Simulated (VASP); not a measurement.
InTe:

```
CELL_PARAMETERS angstrom
0.00000 3.08000 3.08000
3.08000 0.00000 3.08000
3.08000 3.08000 0.00000
ATOMIC_POSITIONS crystal
Te 0.50000 0.50000 0.50000
In 0.00000 0.00000 0.00000
```

```yaml
Program: VASP 6.6.1
Task: relaxation of cell and atoms
Functional: optB86b-vdW
Potentials_or_basis: VASP PAW PBE potentials, release 64 (Te, In_d)
Cutoff: 600 eV
k_mesh: 8 × 8 × 8
Occupations: fermi-dirac, width 0.05 eV
Spin: no spin polarisation
```

At the start: pressure 1.8 GPa; volume 29.22 Å³/atom.

How do energy, volume and symmetry change on relaxing?

Over 3 steps the energy falls by 6.4 meV/atom and the volume is 30.36 Å³/atom (+3.9 %); space group Fm-3m (No. 225, to 0.05 Å).

The path:
```
step  energy change (eV)  largest force (eV/Å)  pressure (GPa)  volume (Å³)
   1              0.0000                0.0000            1.84        58.44
   2             -0.0119                0.0000           -0.41        61.32
   3             -0.0127                0.0000            0.00        60.73
```

Final structure:
```
CELL_PARAMETERS angstrom
0.00000 3.11971 3.11971
3.11971 0.00000 3.11971
3.11971 3.11971 0.00000
ATOMIC_POSITIONS crystal
Te 0.50000 0.50000 0.50000
In 0.00000 0.00000 0.00000
```

Caveat: the PAW data sets were made with another functional, which shifts forces and pressure a little.

Cost: the optB86b-vdW cell relaxation behind this (2 atoms in its input) took 2.3 min of wall time on one MPI rank of AMD EPYC 9R45 (Zen 5). Launch command: `mpirun -np 1 vasp_std > vasp.out`. The host was shared with other jobs.
